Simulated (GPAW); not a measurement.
Crystal: CaF2.

```
Ca F
1.0
     3.74957    0.00000    0.00000
     0.00000    3.74957    0.00000
     0.00000    0.00000    3.02289
Ca F
1 2
Direct
  0.00000 0.00000 0.50000
  0.50000 0.00000 0.00000
  0.00000 0.50000 0.00000
```

The cell comes from a database or a generator and needn't be the stable form of this composition.

Base run:

| Property | Result |
| --- | --- |
| Program | GPAW 26.7.0 |
| Functional | r2SCAN |
| Potentials or basis | GPAW PAW data sets (gpaw-data 1.2.1) |
| Cutoff | 800 eV |
| Basis | pw |
| k mesh | 6 × 6 × 7 |
| Occupations | fermi-dirac, width 0.05 eV |
| Spin | no spin polarisation |

Its results: band gap on the k mesh 5.82 eV, indirect (least direct gap 6.41 eV); pressure -4.6 GPa.

Q: The run is repeated on the same cell with these changes: functional from r2SCAN to LDA; potentials or basis from GPAW PAW data sets (gpaw-data 1.2.1) to the program's PAW data sets (release 1.2.1) made for this functional. What comes out?

A: Band gap on the k mesh 4.91 eV, indirect (least direct gap 5.52 eV); pressure -9.2 GPa.

Caveats: the PAW data sets were made with another functional, which shifts forces and pressure a little (some runs).

Not every run made on this cell is shown here.

Wall-clock times with 3 atoms in the input: LDA band structure, 2.9 min; r2SCAN band structure, 6.5 min. They ran on one thread of Intel Xeon at 2.5 GHz (Skylake/Cascade Lake). This isn't a like-for-like benchmark. The hosts were shared with other jobs, which can slow a run.
